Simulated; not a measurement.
Straining GeP

Level of theory: DFT r2SCAN, scalar-relativistic, plane waves, PAW. Settings: 500 eV cutoff, 12×12×8 k-mesh, Gaussian smearing of 0.10 eV, no spin polarisation.

The relaxed crystal:

```xyz
4
Lattice="3.5361 0.0000 0.0000 0.0000 3.5361 0.0000 0.0000 0.0000 5.7152" Properties=species:S:1:pos:R:3 pbc="T T T"
Ge    0.0000    0.0000    0.0290
Ge    1.7681    1.7681    2.8866
P     0.0000    0.0000    2.4114
P     1.7681    1.7681    5.2689
```

Deformation: biaxial strain in the a-b plane, with the length and tilt of c and the atoms relaxed, all within the symmetry that the strain leaves. Energies are extrapolated to zero smearing. On this cell's mesh the reference holds a stress of up to 0.21 GPa.

```tsv
strain (%)	ΔE (meV/atom)	a (Å)	b (Å)	c (Å)
-6.0	136.7	3.324	3.324	5.866
-4.0	58.8	3.395	3.395	5.760
-2.0	14.0	3.465	3.465	5.723
+0.0	0.0	3.536	3.536	5.715
+2.0	10.7	3.607	3.607	5.689
+4.0	41.4	3.678	3.678	5.665
```

What stiffness (1/V) d²E/dε² at zero strain does a cubic fit over all points give?

A cubic fit gives (1/V) d²E/dε² = 560 GPa at zero strain (twice the biaxial modulus).

How does the free axis c answer a small strain?

Between the innermost points its strain is -0.15 times the applied one.

Wall time of the runs with 4 atoms in the input, where recorded: r2SCAN single point, 23 s; r2SCAN cell relaxation (5 runs), 87 s to 2.4 min each. They ran on one thread (processor not recorded). Each time covers all that its run computed. The program was a development build.
